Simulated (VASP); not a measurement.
Ba2CdReO6:

```
Re Ba Cd O
1.0
     0.00000    4.22856    4.22856
     4.22856    0.00000    4.22856
     4.22856    4.22856    0.00000
Re Ba Cd O
1 2 1 6
Direct
  0.50000 0.50000 0.50000
  0.25000 0.25000 0.25000
  0.75000 0.75000 0.75000
  0.00000 0.00000 0.00000
  0.27049 0.72951 0.27049
  0.72951 0.27049 0.72951
  0.72951 0.72951 0.27049
  0.72951 0.27049 0.27049
  0.27049 0.72951 0.72951
  0.27049 0.27049 0.72951
```

The cell comes from a database or a generator and needn't be the stable form of this composition.

- Program: VASP 6.6.1
- Task: single point
- Functional: PBE
- Potentials or basis: VASP PAW PBE potentials, release 64 (Re, Ba_sv, Cd, O)
- Cutoff: 520 eV
- k mesh: 6 × 6 × 6
- Occupations: fermi-dirac, width 0.05 eV
- Spin: no spin polarisation

On this cell: pressure -0.3 GPa; largest force 0.022 eV/Å; band gap on the k mesh none (metal or under the smearing width).

The same run follows on a disturbed copy (atoms moved at random, drawn with an rms of 0.05 Å):

```
Re Ba Cd O
1.0
     0.00000    4.22856    4.22856
     4.22856    0.00000    4.22856
     4.22856    4.22856    0.00000
Re Ba Cd O
1 2 1 6
Direct
  0.48886 0.49848 0.50896
  0.24303 0.25228 0.24701
  0.75286 0.74821 0.75049
  0.99622 0.00428 0.00615
  0.26342 0.72689 0.27537
  0.73082 0.27335 0.73048
  0.72970 0.72034 0.26750
  0.71881 0.26882 0.27252
  0.27471 0.73537 0.71406
  0.26614 0.26966 0.73441
```

Problem. What does the disturbed cell give?

Solution. The energy (extrapolated to zero smearing) moves by +9.7 meV/atom; pressure 0.5 GPa; largest force 2.007 eV/Å; band gap on the k mesh none (metal or under the smearing width).

Forces on the atoms (eV/Å):
```
Re  -1.503  0.215  1.312
Ba   0.118  0.175 -0.008
Ba   0.082 -0.099 -0.123
Cd  -0.196 -0.128 -0.420
O   -0.038 -0.201 -0.079
O   -0.033 -0.247 -0.225
O   -0.063 -0.050  0.144
O    0.286  0.117 -0.094
O    1.259  0.108 -0.170
O    0.089  0.111 -0.337
```

Stress tensor (GPa, compression positive):
```
 1.32  0.02 -0.02
 0.02 -0.20 -0.28
-0.02 -0.28  0.42
```

Caveats: an odd number of electrons without spin polarisation forces a metal; a magnetic or distorted state may lie lower.

Of two timed runs behind this (PBE single point; inputs of 10 atoms), the shorter needed 1.8 min of wall time and the longer 12 min, on one MPI rank of Intel Xeon 6975P-C (Granite Rapids). Launch command: `mpirun -np 1 vasp_std > vasp.out`. The hosts were shared with other jobs, which can slow a run.
